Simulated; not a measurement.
# AlRu: Mg on an Al site

Level of theory: DFT PBE, scalar-relativistic, plane waves, PAW. Run with 420 eV cutoff, 4×4×4 k-mesh, Gaussian smearing of 0.10 eV, no spin polarisation.

Host crystal, relaxed:

```
CELL_PARAMETERS angstrom
3.00418 0.00000 0.00000
0.00000 3.00418 0.00000
0.00000 0.00000 3.00418
ATOMIC_POSITIONS crystal
Al 0.00000 0.00000 0.00000
Ru 0.50000 0.50000 0.50000
```

Supercell of 32 atoms, rows in host cell vectors: 2 0 -2; 2 -2 0; 0 -2 -2. Atoms relax at the host's cell, keeping the symmetry that the supercell leaves at the site. The cell is small, so energies carry finite-size errors of tenths of an eV. The host is a metal. Atoms are taken from and returned to the elements' standard states.

Defect: Mg on an Al site at (0.000, 0.000, 0.000) of the host cell.

Question: What is the formation energy of the neutral defect?

Answer: 1.67 eV.

Question: Does the neutral defect carry a moment, and how do its surroundings relax?

Answer: The neutral run had no spin polarisation, so a moment wasn't tested. The nearest neighbours before are 8 Ru at 2.60 Å; after relaxation the atoms near the site are 8 Ru at 2.65 Å; the largest move is 0.05 Å.

Cost: 5 of the runs behind this took 1.9 to 29 s of wall time each (median 5.3 s), on 1 to 4 threads of Arm Neoverse V2 or Intel Xeon 6975P-C (Granite Rapids), where recorded. Among them: PBE single point, 10 s on 4 threads; PBE relaxation, 29 s on 4 threads. Each time covers all that its run computed. Some machines were shared with other jobs. The program was a development build.
